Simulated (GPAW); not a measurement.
Something may be wrong with this GPAW 26.7.0 calculation of GaP.

Contents of run.py:

```python
import json
import numpy as np
from ase import Atoms
from ase.dft.bandgap import bandgap
from ase.io import write
from gpaw import GPAW, PW
from gpaw.response.g0w0 import G0W0

atoms = Atoms(['Ga', 'Ga', 'P', 'P'],
              cell=[[3.8417188846, 0.0, 0.0],
                    [-1.9208594423, 3.3270261483, 0.0],
                    [0.0, 0.0, 6.33293273]],
              scaled_positions=[[0.3333333333, 0.6666666667, 0.00005449],
                                [0.6666666667, 0.3333333333, 0.50005449],
                                [0.3333333333, 0.6666666667, 0.37394551],
                                [0.6666666667, 0.3333333333, 0.87394551]],
              pbc=True)

calc = GPAW(mode=PW(500),
            xc='LDA',
            kpts={'size': (4, 4, 2), 'gamma': True},
            occupations={'name': 'fermi-dirac', 'width': 0.001},
            nbands=18,
            convergence={'density': 1e-06},
            maxiter=75,
            txt='gpaw.txt')
atoms.calc = calc
energy = atoms.get_potential_energy()
calc.write('gs.gpw')
write('result.traj', atoms)
print(f'Energy: {energy:.6f} eV')
print('Fermi level:', round(calc.get_fermi_level(), 4), 'eV')
print(f'Gap: {bandgap(calc)[0]:.4f} eV, direct: {bandgap(calc, direct=True)[0]:.4f} eV')

calc.diagonalize_full_hamiltonian(nbands=173)
calc.write('full.gpw', mode='all')

ibz = calc.get_ibz_k_points()
gap, vbm, cbm = bandgap(calc, output=None)
gap, direct, _ = bandgap(calc, direct=True, output=None)
gamma = int(np.abs(ibz).sum(1).argmin())
kpts = sorted({gamma, vbm[1], cbm[1], direct[1]})
gw = G0W0(calc='full.gpw',
          filename='gw',
          ecut=200,
          ecut_extrapolation=True,
          relbands=(-1, 1),
          kpts=kpts,
          integrate_gamma='WS',
          ppa=True)
gw.calculate()
results = {mode: {key: np.asarray(r[key]).tolist() for key in ['f', 'eps', 'vxc', 'exx', 'sigma', 'Z', 'qp', 'sigma_eskn']}
           for mode, r in gw.all_results.items()}
json.dump({'kpts': ibz[kpts].tolist(), 'results': results}, open('gw.json', 'w'))
for mode, r in results.items():
    f, qp = np.array(r['f']), np.array(r['qp'])
    print(mode, 'quasiparticle energies (eV):')
    print(qp.round(3))
    print(mode, 'gap:', round(qp[f < 0.5].min() - qp[f > 0.5].max(), 4), 'eV')
```

Potentials or basis: the program's PAW data sets (release 1.2.1) made for this functional, pw.

Command:

```bash
$ OMP_NUM_THREADS=1 python run.py
```

gpaw.txt:

```text
__  _  _
 | _ |_)|_||  |
 |__||  | ||/\| - 26.7.0

Input parameters:
  mode=PW(ecut=500.0),
  convergence={'density': 1e-06},
  kpts=MonkhorstPack(size=(4, 4, 2), gamma=True),
  maxiter=75,
  nbands=18,
[... 211 lines left out ...]
|         14 |        10.303 |     0.000 |
|         15 |        12.702 |     0.000 |
|        ... |               |           |
|         17 |        12.950 |     0.000 |

Gap: 1.225 eV
Transition (v -> c):
  (s=0, k=0, n=7, [0.00, 0.00, 0.00]) -> (s=0, k=0, n=8, [0.00, 0.00, 0.00])
No difference between direct/indirect transitions
# Writing to gs.gpw (mode='')

Matrix size: 2077x2077
# Writing to full.gpw (mode='all')
```

On the terminal:

```text
Energy: -20.546656 eV
Fermi level: 5.2557 eV
[... 18 lines left out ...]
  File "response/context.py", line 108, in new_method
  File "response/pair.py", line 89, in get_k_point
AssertionError: Increase GS-nbands or decrease chi0-nbands!
```

Q: How did it end, and where is the flaw?

A: The program refused the input. The input holds a flaw that was put in on purpose: more bands asked than the ground state holds.

Run time: the GPAW run behind this (4 atoms in its input) lasted 60 s of wall time on one thread of Arm Neoverse V2. The host was shared with other jobs, which can slow a run.
